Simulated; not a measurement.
## TlCl: convergence with n extra bands

The system is TlCl.

```xyz
2
Lattice="3.8340 0.0000 0.0000 0.0000 3.8340 0.0000 0.0000 0.0000 3.8340" Properties=species:S:1:pos:R:3 pbc="T T T"
Tl   -0.0124    0.0041    0.0123
Cl    1.9029    1.9183    1.9157
```

The cell isn't the ideal one: atoms moved at random, drawn with an rms of 0.02 Å.

```yaml
Program: an electronic-structure code
Task: convergence study
Functional: LDA
Potentials_or_basis: all-electron LAPW, scalar-relativistic
Cutoff: 146 eV (chosen from the basis error)
Basis_error_allowed: 0.001 eV/atom
k_mesh: 4 × 4 × 4
Occupations: fermi-dirac, width 0.05 eV
Spin: no spin polarisation
```

These are the settings of the first run; the series varies n extra bands, with any setting tied to it.

Hardware: 1 thread of Intel(R) Xeon(R) Processor @ 2.50GHz (Skylake/Cascade Lake), with other jobs on the host.

```tsv
n extra bands	energy less the tightest run, at zero smearing (meV/atom)	SCF cycles	CPU time (s)	peak memory (GiB)
1	0.01	9	21	0.3
2	0.01	9	22	0.3
4	0.00	9	24	0.3
8	0.00	9	27	0.31
16	0.00	8	32	0.32
32	0.00	7	46	0.36
```

Against the tightest run, the energy stays within 1 meV/atom from 1 on. The tightest run that finished is the yardstick and may itself not be fully converged.
